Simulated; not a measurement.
Wanted: the native input for a run.

* Task: band structure
* Functional: HSE06
* Potentials or basis: built-in PAW
* Cutoff: 420 eV (not typed: the program's choice for these potentials)
* k mesh: 6 × 6 × 4
* Occupations: fermi-dirac, width 0.05 eV
* Spin: no spin polarisation
* Path: [["G", "M", "K", "G", "A", "L", "H", "A"], ["L", "M"], ["K", "H"]]
* Points for each segment of the path: 4

AlAs:

```
CELL_PARAMETERS angstrom
4.00239 0.00000 0.00000
-2.00120 3.46617 0.00000
0.00000 0.00000 6.57780
ATOMIC_POSITIONS crystal
As 0.66667 0.33333 0.87532
As 0.33333 0.66667 0.37532
Al 0.66667 0.33333 0.50068
Al 0.33333 0.66667 0.00068
```

Measurements of this composition are mostly on another form, of space group No. 216.

One way to write it, as run:

input

```
crystal:
  lattice:
    - [4.002394052, 0.0, 0.0]
    - [-2.001197026, 3.466174925, 0.0]
    - [0.0, 0.0, 6.577805]
  atoms:
    - { symbol: As, position: [0.6666666667, 0.3333333333, 0.875317] }
    - { symbol: As, position: [0.3333333333, 0.6666666667, 0.375317] }
    - { symbol: Al, position: [0.6666666667, 0.3333333333, 0.500683] }
    - { symbol: Al, position: [0.3333333333, 0.6666666667, 0.000683] }
hamiltonian:
  xc: hse06
  pseudopotentials: { kind: paw }
kpoints:
  mp_grid: { grid: [6, 6, 4] }
  band_path:
    path:
      - [[0.0, 0.0, 0.0], [0.5, 0.0, 0.0], [0.3333333333, 0.3333333333, 0.0], [0.0, 0.0, 0.0], [0.0, 0.0, 0.5], [0.5, 0.0, 0.5], [0.3333333333, 0.3333333333, 0.5], [0.0, 0.0, 0.5]]
      - [[0.5, 0.0, 0.5], [0.5, 0.0, 0.0]]
      - [[0.3333333333, 0.3333333333, 0.0], [0.3333333333, 0.3333333333, 0.5]]
    npoints: 4
scf:
  occupations: { method: fermi_dirac, width: 0.05 }
  n_extra_bands: 10
output:
  forces: true
  stress: true
  eigenvalues: true
  fatbands: false
```

Results of the run:

- Pressure: 0.4 GPa
- Largest force: 0.003 eV/Å
- Band gap on the k mesh: 2.41 eV, indirect (least direct gap 2.54 eV)
- Band gap along the path: 2.40 eV, indirect (least direct gap 2.54 eV)

Caveat: the PAW data sets come from PBE, with cores solved anew for the run's functional, which leaves a small shift of forces and pressure; the thresholds are loose for stress.

Wall time 79 s on 1 × NVIDIA H100 80GB HBM3 with 2 threads of AMD EPYC 7R13 Processor (Zen 3), on a shared host, peak memory 3 GiB.
